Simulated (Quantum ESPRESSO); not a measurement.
Crystal: NbRu.

```
CELL_PARAMETERS angstrom
3.18400 0.00000 0.00000
0.00000 3.18400 0.00000
0.00000 0.00000 3.18400
ATOMIC_POSITIONS crystal
Ru 0.50000 0.50000 0.50000
Nb 0.00000 0.00000 0.00000
```

| Quantity | Value |
| --- | --- |
| Program | Quantum ESPRESSO 7.5 |
| Task | single point |
| Functional | PBEsol |
| Potentials or basis | GBRV 1.5 PBEsol |
| Cutoff | 612 eV |
| Density cutoff | 4898 eV |
| k mesh | 8 × 8 × 8 |
| Occupations | fermi-dirac, width 0.05 eV |
| Spin | no spin polarisation |

On this cell: pressure -10.1 GPa; largest force zero by symmetry; band gap on the k mesh none (metal or under the smearing width).

The same run follows on a disturbed copy (atoms moved at random, drawn with an rms of 0.05 Å):

```
CELL_PARAMETERS angstrom
3.18400 0.00000 0.00000
0.00000 3.18400 0.00000
0.00000 0.00000 3.18400
ATOMIC_POSITIONS crystal
Ru 0.50359 0.50824 0.50945
Nb 0.00849 0.99990 0.00095
```

Q: What does the disturbed cell give?

A: The energy (extrapolated to zero smearing) moves by +0.6 meV/atom; pressure -10.0 GPa; largest force 0.067 eV/Å; band gap on the k mesh none (metal or under the smearing width).

Forces on the atoms (eV/Å):
```
Ru   0.026 -0.044 -0.044
Nb  -0.026  0.044  0.044
```

Of two timed runs behind this (PBEsol single point; inputs of 2 atoms), the shorter took 9.7 s of wall time and the longer 32 s, on 2 MPI ranks of Arm Neoverse V2. Launch command of the longer: `OMP_NUM_THREADS=1 mpirun -n 2 pw.x -nk 2 -in pw.in > pw.out`. The hosts were shared with other jobs, which can slow a run.
